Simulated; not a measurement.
**CoSi2: the effect of functional**

CoSi2:

```xyz
3
Lattice="0.0000 2.6780 2.6780 2.6780 0.0000 2.6780 2.6780 2.6780 0.0000" Properties=species:S:1:pos:R:3 pbc="T T T"
Co    0.0000    0.0000    0.0000
Si    4.0170    4.0170    4.0170
Si    1.3390    1.3390    1.3390
```

Alike in all runs:

| Quantity | Value |
| --- | --- |
| Program | unnamed code |
| Task | equation of state |
| Potentials or basis | all-electron LAPW, scalar-relativistic |
| Basis error allowed | 0.002 eV/atom |
| k mesh | 9 × 9 × 9 |
| Occupations | fermi-dirac, width 0.05 eV |
| Spin | collinear spin, ferromagnetic start |
| Starting moments | [2.0, 0.0, 0.0] μB |

```csv
functional,V0 of scaled cells (Å³/atom),B0 (GPa)
LDA,12.23,203
PBEsol,?,?
r2SCAN,12.52,196
```

**Question.** What does the run with functional PBEsol give?

**Answer.** V0 of scaled cells 12.50 Å³/atom; B0 194 GPa.

Caveats: the starting moments weren't kept.

Timing: 3 timed runs behind this (inputs of 3 atoms) took 63 s to 2.1 min of wall time each, on 4 threads of AMD EPYC 7R43 (Zen 3) or Arm Neoverse V1. The hosts were shared, and the program was a development build.
